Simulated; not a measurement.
# LuAlB4, one structure, two calculations

Cell: a Materials Project structure (computed, not necessarily an observed phase).

Space group Pbam (No. 55); a = 5.8837, b = 11.4062, c = 3.4930 Å.

```
site  Wyckoff  site symmetry       x       y       z
  Lu       4g            ..m  0.3703  0.6502  0.0000
  Al       4g            ..m  0.3619  0.9100  0.0000
  B9       4h            ..m  0.0254  0.6932  0.5000
 B13       4h            ..m  0.1145  0.5476  0.5000
 B17       4h            ..m  0.2912  0.3127  0.5000
 B21       4h            ..m  0.3674  0.4694  0.5000
```

One atom of each set is listed.

First run. Level of theory: DFT, PBE, plane waves and PAW, scalar-relativistic, 420 eV cutoff, Γ-centred 5×3×9 k-points, Fermi–Dirac smearing 0.05 eV.

```tsv
site	V_zz (10²¹ V/m²)	η
Lu	3.24	0.85
Al	0.60	0.17
B9	1.04	0.83
B13	1.38	0.09
B17	-0.82	0.78
B21	1.12	0.86
```

Second run. The same atoms and settings, except that the functional is r2SCAN, the cutoff is 500 eV and the mesh is 6×3×9.

(1) What does the second run give?

Answers

(1) 

| site | V_zz | η | change of V_zz |
| --- | --- | --- | --- |
| Lu | -3.56 | 0.68 | – |
| Al | 0.70 | 0.14 | +0.10 |
| B9 | 1.03 | 0.85 | -0.01 |
| B13 | 1.39 | 0.10 | +0.01 |
| B17 | -0.81 | 0.77 | +0.01 |
| B21 | 1.11 | 0.87 | -0.01 |

The largest change of V_zz along a kept axis is on Al, from 0.60 to 0.70. The whole tensor moves most on Lu, by 0.80 along its most changed direction. On Lu the largest principal value lies along another axis in the second run, so the two V_zz can't be compared directly.

Without spin–orbit coupling the gradients at and beside Lu can be off by some per cent, at some sites by more.
For the second run: With these PAW files V_zz is typically within 2 to 3 % of all-electron values, but misses above 10 % occur on Al.

Time and hardware: of two timed runs behind this (inputs of 24 atoms), the shorter took 1.9 min of wall time and the longer 3.8 min, on one thread of Intel Xeon Platinum 8259CL (Skylake/Cascade Lake). Launch command: `dft run input.yaml --threads 1 --pin off --max-ram 2560MiB --backend cpu --events-out ev --progress --plain --runs-dir out`. The hosts were shared, and the program was a development build.
